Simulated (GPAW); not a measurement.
Here is a GPAW 26.7.0 calculation.

Contents of run.py:

```python
from ase import Atoms
from ase.dft.bandgap import bandgap
from ase.io import write
from ase.units import GPa
from gpaw import GPAW, PW

atoms = Atoms(['Nb', 'Nb', 'Nb', 'Nb', 'Ga', 'Ga', 'C', 'C'],
              cell=[[3.1497489478, 0.0, 0.0],
                    [-1.5748744739, 2.7277626044, 0.0],
                    [0.0, 0.0, 13.59695923]],
              scaled_positions=[[0.6666666667, 0.3333333333, 0.59058061],
                                [0.3333333333, 0.6666666667, 0.40941939],
                                [0.3333333333, 0.6666666667, 0.09058061],
                                [0.6666666667, 0.3333333333, 0.90941939],
                                [0.3333333333, 0.6666666667, 0.75],
                                [0.6666666667, 0.3333333333, 0.25],
                                [0.0, 0.0, 0.5],
                                [0.0, 0.0, 0.0]],
              pbc=True)

calc = GPAW(mode=PW(800),
            xc='MGGA_X_R2SCAN+MGGA_C_R2SCAN',
            kpts={'size': (6, 6, 2), 'gamma': True},
            occupations={'name': 'fermi-dirac', 'width': 0.05},
            nbands=60,
            convergence={'density': 1e-05, 'energy': 1e-05},
            maxiter=150,
            txt='gpaw.txt')
atoms.calc = calc
energy = atoms.get_potential_energy()
forces = atoms.get_forces()
stress = atoms.get_stress()
calc.write('gs.gpw')
write('result.traj', atoms)
print(f'Energy: {energy:.6f} eV')
print('Forces (eV/A):')
print(forces.round(4))
print('Stress (GPa):', (stress / GPa).round(3))
print('Fermi level:', round(calc.get_fermi_level(), 4), 'eV')
print(f'Gap: {bandgap(calc)[0]:.4f} eV, direct: {bandgap(calc, direct=True)[0]:.4f} eV')

path = atoms.cell.bandpath('GMKGALHA,LM,KH', npoints=80, eps=1e-4)
bs_calc = calc.fixed_density(kpts=path, symmetry='off', nbands=87,
                             convergence={'bands': 'CBM+6.0', 'eigenstates': 1e-6}, txt='bands.txt')
bs = bs_calc.band_structure()
bs.write('bs.json')
print(f'Gap on the path: {bandgap(bs_calc)[0]:.4f} eV')
```

Potentials or basis: GPAW PAW data sets (gpaw-data 1.2.1), pw.

Launch:

```sh
$ OMP_NUM_THREADS=1 python run.py
```

Task: Predict the band gap along the path.

Result: None (metal or under the smearing width).

Task: What does it give for the pressure?

Result: -3.3 GPa.

Task: Predict the largest force.

Result: 0.086 eV/Å.

Levels at the corners of the path, in eV from the Fermi level:
| point | band 31 | band 32 | band 33 | band 34 | band 35 | band 36 | band 37 | band 38 |
| --- | --- | --- | --- | --- | --- | --- | --- | --- |
| Γ | -0.42 | -0.42 | -0.37 | -0.37 | 0.88 | 0.88 | 1.07 | 1.07 |
| M | -1.75 | -1.61 | 1.23 | 1.71 | 1.89 | 1.99 | 2.04 | 2.59 |
| K | -1.73 | -1.73 | -1.30 | -0.02 | 0.79 | 0.79 | 1.82 | 1.82 |
| Γ | -0.42 | -0.42 | -0.37 | -0.37 | 0.88 | 0.88 | 1.07 | 1.07 |
| A | -0.39 | -0.39 | -0.39 | -0.39 | 0.97 | 0.97 | 0.97 | 0.97 |
| L | -1.68 | -1.68 | 1.54 | 1.54 | 1.89 | 1.89 | 2.23 | 2.23 |
| H | -1.63 | -1.63 | -0.68 | -0.68 | 0.72 | 0.72 | 2.21 | 2.21 |
| A | -0.39 | -0.39 | -0.39 | -0.39 | 0.97 | 0.97 | 0.97 | 0.97 |
| L | -1.68 | -1.68 | 1.54 | 1.54 | 1.89 | 1.89 | 2.23 | 2.23 |
| M | -1.75 | -1.61 | 1.23 | 1.71 | 1.89 | 1.99 | 2.04 | 2.59 |
| K | -1.73 | -1.73 | -1.30 | -0.02 | 0.79 | 0.79 | 1.82 | 1.82 |
| H | -1.63 | -1.63 | -0.68 | -0.68 | 0.72 | 0.72 | 2.21 | 2.21 |

Caveat: the k mesh is coarse (spacing up to 0.38 Å⁻¹), so the values aren't converged; the PAW data sets were made with another functional, which shifts forces and pressure a little.

Timing: the r2SCAN band structure behind this (8 atoms in its input) took 24 min (wall time) on one thread of Arm Neoverse V2. The host was shared with other jobs.
